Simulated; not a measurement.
**TlF: a sweep of one setting**

```
Tl F
1.0
     0.00000    2.74750    3.04000
     2.59000    0.00000    3.04000
     2.59000    2.74750    0.00000
Tl F
1 1
Cartesian
  0.0000 0.0000 0.0000
  2.5900 2.7475 3.0400
```

Atom numbers follow the list: Tl1, F2.

The cell comes from COD entry 1010462, which wasn't checked; take it as a given geometry. It is an old determination, and later ones may differ.

Spin–orbit coupling is left out, though it moves levels of the heavy atoms by tenths of an eV or more.

All numbers below come from DFT, PBE, all-electron LAPW, scalar-relativistic.

The runs use a Γ-centred 9×9×9 k mesh, Fermi–Dirac smearing of 0.01 eV, basis error target 1 meV/atom, no spin polarisation. One setting is then changed at a time.

```csv
k mesh,free energy less the base's (meV/atom),P (GPa),gap on the mesh (eV),cutoff chosen (eV)
9×9×9 (base),0.0,3.80,2.266,255
3×3×3,-14.3,3.49,4.206,255
4×4×4,3.2,3.90,1.924,255
7×7×7,0.0,3.80,?,255
13×13×13,0.0,3.80,?,255
```

Fill in "gap on the mesh (eV)" for the row "13×13×13".

2.094.

What belongs in the row "7×7×7", column "gap on the mesh (eV)"?

2.473.

Time and hardware: 5 timed runs behind this (inputs of 2 atoms) took 1.4 to 46 s of wall time each (median 6 s), on one thread (processor not recorded). The program was a development build.
